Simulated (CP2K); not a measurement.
# HgS (Fm-3m) in CP2K: reference runs

Reference runs on HgS: the cell as given and a disturbed copy.

Everything below comes from runs of CP2K 2026.2. Logs are shortened: lines on timing, memory, paths and dates and some standing lists are left out, and cuts for length are marked.

## 1. The crystal as given

Symmetry: Fm-3m, No. 225, cubic system. The conventional cell has a = 5.582 Å, b = 5.582 Å, c = 5.582 Å, α = 90.00°, β = 90.00°, γ = 90.00°. Hg (site symmetry m-3m) is surrounded by 6 S at 2.79 Å. S (site symmetry m-3m) is surrounded by 6 Hg at 2.79 Å.

Measurements of this composition are mostly on another form, of space group No. 152.

## 2. Single point, PBE

Input file hgs_scf.inp:

```
&GLOBAL
  PROJECT hgs_scf
  RUN_TYPE ENERGY_FORCE
  PRINT_LEVEL LOW
&END GLOBAL
&FORCE_EVAL
  METHOD QS
  STRESS_TENSOR ANALYTICAL
  &DFT
    BASIS_SET_FILE_NAME BASIS_MOLOPT_UZH
    POTENTIAL_FILE_NAME POTENTIAL_UZH
    &MGRID
      CUTOFF 450
      REL_CUTOFF 60
      NGRIDS 5
    &END MGRID
    &QS
      METHOD GPW
      EPS_DEFAULT 1.0E-10
    &END QS
    &KPOINTS
      SCHEME MONKHORST-PACK 8 8 8
      GAMMA_CENTERED T
      SYMMETRY T
      SYMMETRY_BACKEND SPGLIB
    &END KPOINTS
    &SCF
      SCF_GUESS ATOMIC
      EPS_SCF 1.0E-6
      MAX_SCF 100
      ADDED_MOS 10
      CHOLESKY OFF
      EPS_EIGVAL 1.0E-7
      &DIAGONALIZATION ON
        ALGORITHM STANDARD
      &END DIAGONALIZATION
      &MIXING ON
        METHOD BROYDEN_MIXING
        ALPHA 0.4
        BETA 1.5
        NBUFFER 8
      &END MIXING
      &SMEAR ON
        METHOD FERMI_DIRAC
        ELECTRONIC_TEMPERATURE [K] 580.226
      &END SMEAR
    &END SCF
    &XC
      &XC_FUNCTIONAL PBE
      &END XC_FUNCTIONAL
    &END XC
    &PRINT
      &KPOINTS ON
      &END KPOINTS
      &MULLIKEN ON
      &END MULLIKEN
      &MO ON
        ENERGIES T
        OCCUPATION_NUMBERS T
        &EACH
          QS_SCF 0
        &END EACH
        ADD_LAST NUMERIC
      &END MO
      &LOWDIN ON
      &END LOWDIN
      &HIRSHFELD ON
        SHAPE_FUNCTION DENSITY
      &END HIRSHFELD
    &END PRINT
  &END DFT
  &SUBSYS
    &CELL
      A 3.9467377124 0.0000000000 0.0000000000
      B 1.9733688562 3.4179751210 0.0000000000
      C 1.9733688562 1.1393250403 3.2224978480
      PERIODIC XYZ
    &END CELL
    &COORD
      SCALED
      Hg  0.0000000000 0.0000000000 0.0000000000
      S   0.5000000000 0.5000000000 0.5000000000
    &END COORD
    &KIND Hg
      BASIS_SET TZVP-MOLOPT-PBE-GTH-q12
      POTENTIAL GTH-PBE-q12
    &END KIND
    &KIND S
      BASIS_SET TZVP-MOLOPT-PBE-GTH-q6
      POTENTIAL GTH-PBE-q6
    &END KIND
    &PRINT
      &ATOMIC_COORDINATES ON
      &END ATOMIC_COORDINATES
      &CELL ON
      &END CELL
    &END PRINT
  &END SUBSYS
  &PRINT
    &FORCES ON
    &END FORCES
    &STRESS_TENSOR ON
    &END STRESS_TENSOR
  &END PRINT
&END FORCE_EVAL
```

Potentials or basis: POTENTIAL_UZH Hg GTH-PBE-q12, S GTH-PBE-q6; TZVP-MOLOPT-PBE-GTH basis.

Run with:

```console
OMP_NUM_THREADS=1 cp2k.psmp -i hgs_scf.inp -o hgs_scf.out
```

hgs_scf.out:

```text

 CP2K| version string:                                       CP2K version 2026.2
 CP2K| Input file name                                               hgs_scf.inp

 GLOBAL| Force Environment number                                              1
 GLOBAL| Basis set file name                                    BASIS_MOLOPT_UZH
 GLOBAL| Potential file name                                       POTENTIAL_UZH
 GLOBAL| MM Potential file name                                     MM_POTENTIAL
 GLOBAL| Coordinate file name                                      __STD_INPUT__
 GLOBAL| Method name                                                        CP2K
 GLOBAL| Project name                                                    hgs_scf
 GLOBAL| Run type                                                   ENERGY_FORCE
 GLOBAL| FFT library                                                       FFTW3
 GLOBAL| Diagonalization library                                       ScaLAPACK
 GLOBAL| Cholesky decomposition library                                ScaLAPACK
 GLOBAL| DGEMM library                                                      BLAS
 GLOBAL| Direct generalized diagonalization requested                          F
 GLOBAL| Matrix multiplication library                                 ScaLAPACK
 GLOBAL| Global print level                                                  LOW
 GLOBAL| Total number of message passing processes                             1
 GLOBAL| Number of threads for this process                                    1
 GLOBAL| CPU model name                          Intel(R) Xeon(R) Platinum 8488C

 CELL| Volume [angstrom^3]:                                            43.471017
 CELL| Vector a [angstrom]:       3.947     0.000     0.000   |a| =     3.946738
 CELL| Vector b [angstrom]:       1.973     3.418     0.000   |b| =     3.946738
 CELL| Vector c [angstrom]:       1.973     1.139     3.222   |c| =     3.946738
 CELL| Angle (b,c), alpha [degree]:                                    60.000000
 CELL| Angle (a,c), beta  [degree]:                                    60.000000
 CELL| Angle (a,b), gamma [degree]:                                    60.000000
 CELL| Numerically orthorhombic:                                              NO
 CELL| Periodicity                                                           XYZ

 CELL_REF| Volume [angstrom^3]:                                        43.471017
 CELL_REF| Vector a [angstrom     3.947     0.000     0.000   |a| =     3.946738
 CELL_REF| Vector b [angstrom     1.973     3.418     0.000   |b| =     3.946738
 CELL_REF| Vector c [angstrom     1.973     1.139     3.222   |c| =     3.946738
 CELL_REF| Angle (b,c), alpha [degree]:                                60.000000
 CELL_REF| Angle (a,c), beta  [degree]:                                60.000000
 CELL_REF| Angle (a,b), gamma [degree]:                                60.000000
 CELL_REF| Numerically orthorhombic:                                          NO
 CELL_REF| Periodicity                                                       XYZ

 GENERATE|  Preliminary Number of Bonds generated:                             0
 GENERATE|  Achieved consistency in connectivity generation.

 *******************************************************************************
 *******************************************************************************
 **            Copyright (C) by CP2K developers group (2000-2026)             **
 *******************************************************************************

 TOTAL NUMBERS AND MAXIMUM NUMBERS

  Total number of            - Atomic kinds:                                   2
                             - Atoms:                                          2
                             - Shell sets:                                     2
                             - Shells:                                        17
                             - Primitive Cartesian functions:                 10
                             - Cartesian basis functions:                     58
                             - Spherical basis functions:                     51

  Maximum angular momentum of- Orbital basis functions:                        3
                             - Local part of the GTH pseudopotential:          0
                             - Non-local part of the GTH pseudopotential:      4

 MODULE QUICKSTEP: ATOMIC COORDINATES IN ANGSTROM

   Atom Kind Element         X             Y             Z       Z(eff)     Mass
      1    1 Hg   80      0.000000      0.000000      0.000000  12.0000 200.5900
      2    2 S    16      3.946738      2.278650      1.611249   6.0000  32.0650

 SCF PARAMETERS         Density guess:                                    ATOMIC
                        --------------------------------------------------------
                        max_scf:                                             100
                        max_scf_history:                                       0
                        max_diis:                                              4
[... 35 lines left out ...]
 BRILLOUIN|     4           0.01172       -0.37500       -0.37500        0.00000
 BRILLOUIN|     5           0.04688       -0.37500       -0.37500        0.12500
 BRILLOUIN|     6           0.02344       -0.37500       -0.37500        0.25000
[... 21 lines left out ...]
 BRILLOUIN|    28           0.00781        0.00000        0.00000        0.50000
 BRILLOUIN|    29           0.00586        0.00000        0.50000        0.50000
 *******************************************************************************

 Extrapolation method: initial_guess

 Number of electrons:                                                         18
 Number of occupied orbitals:                                                  9
 Number of molecular orbitals:                                                19

 Number of orbital functions:                                                 51
 Number of independent orbital functions:                                     51

 SCF WAVEFUNCTION OPTIMIZATION

  Step     Update method      Time    Convergence         Total energy    Change
  ------------------------------------------------------------------------------
     1 NoMix/Diag. 0.40E+00    1.8     1.45324327       -51.4265430946 -5.14E+01
     2 Broy./Diag. 0.40E+00    1.8     0.11965774       -51.3767105652  4.98E-02
     3 Broy./Diag. 0.40E+00    1.8     0.14081338       -51.3914788012 -1.48E-02
     4 Broy./Diag. 0.40E+00    1.9     0.02078360       -51.3545990367  3.69E-02
     5 Broy./Diag. 0.40E+00    2.0     0.00863268       -51.3365797062  1.80E-02
     6 Broy./Diag. 0.40E+00    2.1     0.00294662       -51.3261413284  1.04E-02
     7 Broy./Diag. 0.40E+00    2.1     0.00055574       -51.3202098149  5.93E-03
     8 Broy./Diag. 0.40E+00    2.2     0.00033735       -51.3187997764  1.41E-03
     9 Broy./Diag. 0.40E+00    2.2     0.00009000       -51.3190580149 -2.58E-04
    10 Broy./Diag. 0.40E+00    2.1     0.00008803       -51.3189232543  1.35E-04
    11 Broy./Diag. 0.40E+00    2.2     0.00000275       -51.3187204430  2.03E-04
    12 Broy./Diag. 0.40E+00    2.2     0.00000163       -51.3187247108 -4.27E-06
    13 Broy./Diag. 0.40E+00    2.0     0.00000018       -51.3187279300 -3.22E-06

  *** SCF run converged in    13 steps ***

  Electronic density on regular grids:        -17.9999999995        0.0000000005
  Core density on regular grids:               17.9999999977       -0.0000000023
  Total charge density on r-space grids:       -0.0000000018
  Total charge density g-space grids:          -0.0000000018

  Overlap energy of the core charge distribution:               0.00000000000778
  Self energy of the core charge distribution:                -95.43622678994531
  Core Hamiltonian energy:                                     27.32099475698918
  Hartree energy:                                              24.98668968420128
  Exchange-correlation energy:                                 -8.18986125267651
  Electronic entropic energy:                                  -0.00032432852976
  Fermi energy:                                                 0.21121232632436

  Total energy:                                               -51.31872792996448
  Total energy (extrapolated to T->0):                        -51.31856576569960

 MO| EIGENVALUES AND OCCUPATION NUMBERS FOR K POINT 1
 MO|
 MO|  Index      Eigenvalue [a.u.]        Eigenvalue [eV]             Occupation
 MO|      1              -0.239912              -6.528327               2.000000
 MO|      2              -0.039147              -1.065246               2.000000
 MO|      3              -0.033913              -0.922811               2.000000
 MO|      4              -0.033913              -0.922811               2.000000
 MO|      5              -0.005416              -0.147384               2.000000
 MO|      6              -0.005416              -0.147383               2.000000
[... 340 lines left out ...]
 MO|     18               0.849036              23.103449               0.000000
 MO|     19               0.935951              25.468516               0.000000
 MO| Sum:                                                              17.999997
 MO| E(Fermi):            0.211212 a.u.          5.747380 eV

 [... the levels of further k-points ...]

 !-----------------------------------------------------------------------------!
                     Mulliken Population Analysis

 #  Atom  Element  Kind  Atomic population                           Net charge
       1     Hg       1         11.400165                              0.599835
       2     S        2          6.599835                             -0.599835
 # Total charge                             18.000000                 -0.000000

 !-----------------------------------------------------------------------------!

 !-----------------------------------------------------------------------------!
                           Hirshfeld Charges

  #Atom  Element  Kind  Ref Charge     Population                    Net charge
      1       Hg     1      12.000         11.748                         0.252
      2       S      2       6.000          6.252                        -0.252

  Total Charge                                                            0.000
 !-----------------------------------------------------------------------------!

 LOWDIN POPULATION ANALYSIS

 #  Atom  Element  Kind  Atomic population                           Net charge
       1     Hg       1         12.840690                             -0.840690
       2     S        2          5.159310                              0.840690
 # Total charge                             18.000000                 -0.000000

 ENERGY| Total FORCE_EVAL ( QS ) energy [hartree]            -51.318727020166364

 FORCES| Atomic forces [hartree/bohr]
 FORCES|   Atom     x               y               z               |f|
 FORCES|      1  2.28719560E-14  8.27941995E-15  7.83853240E-15   2.55561686E-14
 FORCES|      2  4.56999385E-15 -3.58334165E-15 -6.50108576E-15   8.71718402E-15
 FORCES| Sum     2.74419498E-14  4.69607830E-15  1.33744664E-15
 FORCES| Total atomic force                                       2.78729712E-14

 STRESS| Analytical stress tensor [bar]
 STRESS|                        x                   y                   z
 STRESS|      x       -1.26743434809E+02   1.35379896677E-02   2.44540931592E-02
 STRESS|      y        1.35379896677E-02  -1.26660428963E+02   1.26844171611E-01
 STRESS|      z        2.44540931592E-02   1.26844171611E-01  -1.26758895384E+02
 STRESS| 1/3 Trace                                            -1.26720919719E+02
 STRESS| Determinant                                          -2.03490630150E+06

 STRESS| Eigenvectors and eigenvalues of the analytical stress tensor [bar]
 STRESS|                        1                   2                   3
 STRESS| Eigenvalues  -1.26847272336E+02  -1.26745499275E+02  -1.26569987545E+02
 STRESS|      x          -0.122460307652      0.982112499592      0.143033252058
 STRESS|      y          -0.551359520338     -0.187154028244      0.813004335194
 STRESS|      z           0.825230969112      0.020698015763      0.564416016571
```

It took 33 s on 1 thread of Intel Xeon Platinum 8488C (Sapphire Rapids), shared host; peak memory 0.34 GiB.

Results:

| Quantity | Value |
| --- | --- |
| Free energy | -1396.4536 eV |
| Pressure | 0.0 GPa |
| Band gap on the k mesh | none (metal or under the smearing width) |
| Mulliken charges | Hg +0.60; S -0.60 e |
| Hirshfeld charges | Hg +0.25; S -0.25 e |

Levels at points of the mesh, in eV from the Fermi level:
| k point | band 5 | band 6 | band 7 | band 8 | band 9 | band 10 | band 11 | band 12 | band 13 | band 14 |
| --- | --- | --- | --- | --- | --- | --- | --- | --- | --- | --- |
| (0.00, 0.00, 0.00) | -6.17 | -6.17 | -1.25 | -1.25 | -1.25 | -0.89 | 9.78 | 9.78 | 9.78 | 11.30 |
| (0.00, 0.00, 0.50) | -5.84 | -5.84 | -4.83 | 0.11 | 0.11 | 3.17 | 4.72 | 5.62 | 5.62 | 12.74 |
| (0.00, 0.50, 0.50) | -5.74 | -5.18 | -4.36 | -2.47 | -2.47 | -1.63 | 6.81 | 8.95 | 10.63 | 10.63 |

Caveat: Mulliken charges move with the basis; the basis of atomic orbitals isn't converged, which shifts pressures, moduli and gaps.

## 3. Single point, PBE (atoms moved at random, drawn with an rms of 0.05 Å)

Changes to hgs_scf.inp since step 2:

```diff
@@ -44,3 +44,3 @@
         METHOD FERMI_DIRAC
-        ELECTRONIC_TEMPERATURE [K] 580.226
+        ELECTRONIC_TEMPERATURE 580.23
       &END SMEAR
@@ -80,4 +80,4 @@
       SCALED
-      Hg  0.0000000000 0.0000000000 0.0000000000
-      S   0.5000000000 0.5000000000 0.5000000000
+      Hg  -0.0129160000 0.0057010000 0.0006570000
+      S   0.5042100000 0.4931330000 0.5037080000
     &END COORD
```

Potentials or basis: POTENTIAL_UZH Hg GTH-PBE-q12, S GTH-PBE-q6; TZVP-MOLOPT-PBE-GTH basis.

Run with:

```console
OMP_NUM_THREADS=1 cp2k.psmp -i hgs_scf.inp -o hgs_scf.out
```

hgs_scf.out:

```text

 CP2K| version string:                                       CP2K version 2026.2
 CP2K| Input file name                                               hgs_scf.inp

 GLOBAL| Force Environment number                                              1
 GLOBAL| Basis set file name                                    BASIS_MOLOPT_UZH
 GLOBAL| Potential file name                                       POTENTIAL_UZH
 GLOBAL| MM Potential file name                                     MM_POTENTIAL
 GLOBAL| Coordinate file name                                      __STD_INPUT__
 GLOBAL| Method name                                                        CP2K
 GLOBAL| Project name                                                    hgs_scf
 GLOBAL| Run type                                                   ENERGY_FORCE
 GLOBAL| FFT library                                                       FFTW3
[... 6 lines left out ...]
 GLOBAL| Total number of message passing processes                             1
 GLOBAL| Number of threads for this process                                    1
 GLOBAL| CPU model name                          Intel(R) Xeon(R) Platinum 8488C

 CELL| Volume [angstrom^3]:                                            43.471017
[... 549 lines left out ...]

 #  Atom  Element  Kind  Atomic population                           Net charge
       1     Hg       1         12.841237                             -0.841237
       2     S        2          5.158763                              0.841237
 # Total charge                             18.000000                  0.000000

 ENERGY| Total FORCE_EVAL ( QS ) energy [hartree]            -51.318601354872008

 FORCES| Atomic forces [hartree/bohr]
 FORCES|   Atom     x               y               z               |f|
 FORCES|      1  1.61500486E-03 -1.29945438E-03  3.53268314E-04   2.10276506E-03
 FORCES|      2 -1.61501065E-03  1.29945762E-03 -3.53220992E-04   2.10276356E-03
 FORCES| Sum    -5.78585674E-09  3.24354498E-09  4.73218609E-08
 FORCES| Total atomic force                                       4.77844665E-08

 STRESS| Analytical stress tensor [bar]
 STRESS|                        x                   y                   z
 STRESS|      x        1.01167180766E+03  -5.00268914571E+02   1.02822627750E+03
 STRESS|      y       -5.00268914571E+02   5.54852387145E+02  -3.49671048316E+02
 STRESS|      z        1.02822627750E+03  -3.49671048316E+02   1.05247331433E+03
 STRESS| 1/3 Trace                                             8.72999169713E+02
 STRESS| Determinant                                          -2.31980505754E+07

 STRESS| Eigenvectors and eigenvalues of the analytical stress tensor [bar]
 STRESS|                        1                   2                   3
 STRESS| Eigenvalues  -2.72184550249E+01   3.75308689027E+02   2.27090727514E+03
 STRESS|      x          -0.739726410584      0.030053991942      0.672236264309
 STRESS|      y          -0.263916344780      0.906003100038     -0.330917732495
 STRESS|      z           0.618993538288      0.422202724162      0.662262681470
```

Wall time 45 s (1 thread of Intel Xeon Platinum 8488C (Sapphire Rapids), shared host); peak memory 0.41 GiB.

What came out:

* Free energy: -1396.4502 eV
* Pressure: 0.1 GPa
* Largest force: 0.108 eV/Å
* Band gap on the k mesh: none (metal or under the smearing width)
* Mulliken charges: Hg +0.60; S -0.60 e
* Hirshfeld charges: Hg +0.25; S -0.25 e

Forces on the atoms (eV/Å):
```
Hg   0.083 -0.067  0.018
S   -0.083  0.067 -0.018
```

Stress tensor (GPa, compression positive):
```
 0.10 -0.05  0.10
-0.05  0.06 -0.03
 0.10 -0.03  0.11
```

Caveat: Mulliken charges move with the basis; the basis of atomic orbitals isn't converged, which shifts pressures, moduli and gaps.
